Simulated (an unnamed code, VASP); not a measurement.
Two plane-wave programs on YN

File INCAR:

```
SYSTEM = YN
PREC = Accurate
ENCUT = 520
EDIFF = 1E-6
ISMEAR = 0
SIGMA = 0.03
LREAL = .FALSE.
LASPH = .TRUE.
NELM = 100
ALGO = Normal
ISIF = 2
LWAVE = .FALSE.
LCHARG = .FALSE.
NBANDS = 15
```

File KPOINTS:

```
regular mesh
0
G
  12 12 12
  0 0 0
```

Contents of POSCAR:

```
YN
1.0
    0.0000000000      2.2434200000      2.4385000000
    2.2434200000      0.0000000000      2.4385000000
    2.2434200000      2.2434200000      0.0000000000
Y N
1 1
Direct
    0.0000000000      0.0000000000      0.0000000000
    0.5000000000      0.5000000000      0.5000000000
```

Input for the unnamed code:

```yaml
crystal:
  lattice:
    - [0.0, 2.24342, 2.4385]
    - [2.24342, 0.0, 2.4385]
    - [2.24342, 2.24342, 0.0]
  atoms:
    - { symbol: "Y", position: [0.0, 0.0, 0.0] }
    - { symbol: "N", position: [0.5, 0.5, 0.5] }
basis:
  ecutwfc: 420
kpoints:
  mp_grid: { grid: [12, 12, 12] }
hamiltonian:
  xc: lda
scf:
  occupations: { method: gaussian, width: 0.03 }
output:
  forces: true
  stress: true
  eigenvalues: true
```

Change from the starting cell: strain -0.080 along x and y, +0.000 along z, atoms carried along.

Alike in both runs: task single point; functional LDA; k mesh 12 × 12 × 12; occupations gaussian, width 0.03 eV; no spin polarisation.

|  | VASP | unnamed code |
| --- | --- | --- |
| version | VASP 6.6.1 | unnamed code |
| potentials or method | VASP PAW LDA potentials, release 64 (Y_sv, N) | scalar-relativistic, plane waves, PAW |
| plane-wave cutoff (eV) | 520 | 420 |
| valence electrons in the cell | 16 | 16 |

```tsv
	VASP	unnamed code	unnamed code less VASP
gap on the k mesh at the Fermi level (eV)	none	none	-
pressure (GPa)	35.2	35.0	-0.13
largest component of the traceless stress (GPa)	26.95	26.87	-0.084
```

A gap of «none» marks a metal or a gap that the smearing closes.

Caveats: so large a pressure means that the cell lies far from this level's equilibrium, or that cutoff or potentials fall short (VASP).

How long it took:

|  | unnamed code | VASP |
| --- | --- | --- |
| wall time | 4.5 s | not given |
| run on | 1 thread | 1 core |
| processor | Arm Neoverse N1 | Intel Xeon Platinum 8488C (Sapphire Rapids) |
| launch command | `dft run input.yaml --threads 1 --pin off --max-ram 1228MiB --backend cpu --events-out ev --progress --plain --runs-dir out` | `mpirun -np 1 vasp_std > vasp.out` |

Each run was timed once on a host shared with other jobs, which can slow it. A time includes anything else that the run computed. The unnamed code was a development build.
